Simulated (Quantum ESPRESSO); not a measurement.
Crystal: SrC2.

```
CELL_PARAMETERS angstrom
2.51733 1.45338 2.30666
-2.51733 1.45338 2.30666
0.00000 -2.90676 2.30666
ATOMIC_POSITIONS crystal
Sr 0.00000 0.00000 0.00000
C 0.40844 0.40844 0.40844
C 0.59156 0.59156 0.59156
```

The cell comes from a database or a generator and needn't be the stable form of this composition.

```yaml
Program: Quantum ESPRESSO 7.5
Task: single point
Functional: PBE
Potentials_or_basis: SSSP 1.3 efficiency PBE
Cutoff: 748 eV
Density_cutoff: 5987 eV
k_mesh: 7 × 7 × 7
Occupations: fermi-dirac, width 0.05 eV
Spin: no spin polarisation
```

On this cell: pressure -0.4 GPa; largest force 0.125 eV/Å; band gap on the k mesh 1.82 eV, indirect (least direct gap 2.56 eV).

The same run follows on a disturbed copy (atoms moved at random, drawn with an rms of 0.05 Å):

```
Sr C
1.0
     2.51733    1.45338    2.30666
    -2.51733    1.45338    2.30666
     0.00000   -2.90676    2.30666
Sr C
1 2
Direct
  0.00003 0.00690 0.00859
  0.41761 0.41417 0.41801
  0.60337 0.59920 0.58909
```

Question: What changes?

Answer: The energy moves by +3.7 meV/atom; pressure 1.1 GPa; largest force 1.166 eV/Å; band gap on the k mesh 1.82 eV, indirect (least direct gap 2.61 eV).

Forces on the atoms (eV/Å):
```
Sr   0.027  0.034  0.035
C   -0.011  0.033 -1.165
C   -0.015 -0.066  1.130
```

Stress tensor (GPa, compression positive):
```
-0.09  0.03  0.01
 0.03 -0.64  0.52
 0.01  0.52  4.11
```

Caveats: an odd mesh through Γ misses points on the zone boundary, where band edges often lie.

Time and hardware: of two timed runs behind this (PBE single point; inputs of 3 atoms), the shorter took 26 s of wall time and the longer 61 s, on one thread of AMD EPYC 9R14 (Zen 4). Launch command of the longer: `OMP_NUM_THREADS=1 pw.x -in pw.in > pw.out`. The hosts were shared with other jobs, which can slow a run.
